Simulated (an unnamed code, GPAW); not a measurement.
Given: the input of a run of GPAW 26.7.0 (ASE script) on Cu (Copper). 

File run.py:

```python
from ase import Atoms
from ase.dft.bandgap import bandgap
from ase.io import write
from ase.units import GPa
from gpaw import GPAW, PW

atoms = Atoms(['Cu'],
              cell=[[0.0, 1.8075, 1.8075],
                    [1.8075, 0.0, 1.8075],
                    [1.8075, 1.8075, 0.0]],
              scaled_positions=[[0.0, 0.0, 0.0]],
              pbc=True)

calc = GPAW(mode=PW(600),
            xc='PBE',
            kpts={'size': (13, 13, 13), 'gamma': True},
            occupations={'name': 'methfessel-paxton', 'order': 0, 'width': 0.028000000000000004},
            nbands=14,
            convergence={'density': 1e-05, 'energy': 1e-05},
            maxiter=150,
            txt='gpaw.txt')
atoms.calc = calc
energy = atoms.get_potential_energy()
forces = atoms.get_forces()
stress = atoms.get_stress()
calc.write('gs.gpw')
write('result.traj', atoms)
print(f'Energy: {energy:.6f} eV')
print('Forces (eV/A):')
print(forces.round(4))
print('Stress (GPa):', (stress / GPa).round(3))
print('Fermi level:', round(calc.get_fermi_level(), 4), 'eV')
print(f'Gap: {bandgap(calc)[0]:.4f} eV, direct: {bandgap(calc, direct=True)[0]:.4f} eV')
```

Potentials or basis: GPAW PAW data sets (gpaw-data 1.2.1), pw.

Run with:

```bash
$ OMP_NUM_THREADS=1 python run.py
```

**Question.** Translate it to the unnamed code. Potentials or basis there: all-electron LAPW, scalar-relativistic.

**Answer.** As run (cutoffs and basis follow the program's own potentials, and thresholds, step limits or extra output files can differ):

File input.yaml:

```yaml
crystal:
  lattice:
    - [0.0, 1.8075, 1.8075]
    - [1.8075, 0.0, 1.8075]
    - [1.8075, 1.8075, 0.0]
  atoms:
    - { symbol: Cu, position: [0.0, 0.0, 0.0] }
kpoints:
  mp_grid: { grid: [13, 13, 13] }
scf:
  occupations: { method: gaussian, width: 0.028 }
hamiltonian:
  xc: pbe
  pseudopotentials: { kind: all_electron, lapw: { basis_error: 0.001 } }
output:
  forces: true
  stress: true
  eigenvalues: true
```

Potentials or basis: all-electron LAPW, scalar-relativistic.

Launch:

```console
$ dft run input.yaml --threads 1 --pin off --max-ram 3072MiB --backend cpu --events-out ev --progress --plain --runs-dir out
```

Both were run:

|  | GPAW | unnamed code |
| --- | --- | --- |
| Pressure | 3.1 GPa | 1.6 GPa |

Where the unnamed code's input types no cutoff or centring, it takes its own default and a Γ-centred mesh.

The two runs disagree by more than potentials and bases usually give (in gap, levels, pressure or energy); the cause wasn't traced.

Pressure is positive in compression.

Wall time: PBE single point in the unnamed code, 5.7 s on one thread of Arm Neoverse V2. The times give a sense of scale. The hosts were shared, so the times are rough. The unnamed code was a development build.
